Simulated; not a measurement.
YN under changes of volume

One of the cells (14.500 Å³/atom); the others are scaled copies at fixed shape and fractional positions:

```
Y N
1.0
     0.00000    2.43850    2.43850
     2.43850    0.00000    2.43850
     2.43850    2.43850    0.00000
Y N
1 1
Direct
  0.00000 0.00000 0.00000
  0.50000 0.50000 0.50000
```

| Item | Value |
| --- | --- |
| Program | unnamed code |
| Functional | PBE |
| Potentials or basis | all-electron LAPW, scalar-relativistic |
| Cutoff | 265 eV (chosen from the basis error) |
| Basis error allowed | 0.0005 eV/atom |
| k mesh | 9 × 9 × 9 |
| Occupations | fermi-dirac, width 0.05 eV |
| Spin | no spin polarisation |

```csv
volume (Å³/atom),energy over the lowest point (meV/atom),pressure (GPa),gap on the mesh (eV)
13.630,49.72,15.0,0.12
13.920,26.56,10.6,0.16
14.210,11.03,6.6,0.20
14.500,2.41,3.0,0.24
14.790,0.00,-0.3,0.27
15.080,?,?,?
15.370,11.48,-5.9,0.33
```

**Question.** What does the run at 15.080 Å³/atom give?

**Answer.** Energy over the lowest point 3.21 meV/atom; pressure -3.2 GPa; gap on the mesh 0.30 eV.

Worked out: A Birch-Murnaghan fit of order 3 (a polynomial in V^(-2/3)) to the other rows has its minimum at 14.76 Å³/atom with B0 = V·E''(V) = 159 GPa and B' = 4.2. It gives 3.21 meV/atom at 15.080 Å³/atom, against the run's 3.21, and -dE/dV = -3.2 GPa, against -3.2. A straight line through the other rows of the gap, of slope 1.76 eV per unit of ln V, gives 0.30 eV, against the run's 0.30.

Energies are extrapolated to zero smearing.

Caveats: an odd mesh through Γ misses points on the zone boundary, where band edges often lie. Spin-orbit coupling on Y is left out.

Run times: 7 timed runs behind this (PBE single point; inputs of 2 atoms) took 4.9 to 7.2 s of wall time each (median 5.8 s), on one thread of Intel Xeon 6975P-C (Granite Rapids). Launch command: `dft run input.yaml --threads 1 --pin off --max-ram 2560MiB --backend cpu --events-out ev --progress --plain --runs-dir out`. The hosts were shared, and the program was a development build.
